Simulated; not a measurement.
## Ta₂C (P-3m1), a sublattice moved along a line

The calculation used DFT r2SCAN, scalar-relativistic, plane waves, PAW. Cutoff 500 eV, Γ-centred 18×18×10 k-points, Gaussian smearing of 0.15 eV. Spin–orbit coupling is left out, which can shift energies with elements as heavy as these. No spin polarisation. Energies are free energies at this smearing, counted from the undisturbed cell; pressure is positive in compression.

The starting cell (relaxed at this level):

```yaml
crystal:
  lattice:
    - [3.11016, 0.00000, 0.00000]
    - [-1.55508, 2.69348, 0.00000]
    - [0.00000, 0.00000, 4.94230]
  atoms:
    - { symbol: Ta, position: [0.33333, 0.66667, 0.25356] }
    - { symbol: Ta, position: [0.66667, 0.33333, 0.74644] }
    - { symbol: C, position: [0.00000, 0.00000, 0.00000] }
```

Every Ta atom is moved by x along the Cartesian unit vector (0.000, 0.000, 1.000); the cell and all other atoms stay fixed. The cell is metallic on the mesh throughout.

```csv
x (Å),ΔE (meV/cell),force along x on the moved atoms (eV/Å)
-0.5000,2028.8,7.67
-0.2500,525.7,4.16
0.0000,0.0,0.00
0.1250,132.7,-2.12
0.3750,1166.2,-6.06
0.4375,1572.1,-6.92
```

By symmetry 0.5000 repeats -0.5000, -0.3750 repeats 0.3750, 0.2500 repeats -0.2500, -0.1250 repeats 0.1250 in energy, with the opposite slope along the path.

Time and hardware: 6 of the runs behind this (r2SCAN single point; inputs of 3 atoms) needed 50 to 80 s of wall time each (median 79 s), on one thread of Intel Xeon at 2.5 GHz (Skylake/Cascade Lake). Launch command: `dft run input.yaml --threads 1 --pin off --max-ram 2560MiB --backend cpu --events-out ev --progress --plain --runs-dir out`. The hosts were shared with other jobs. The program was a development build.
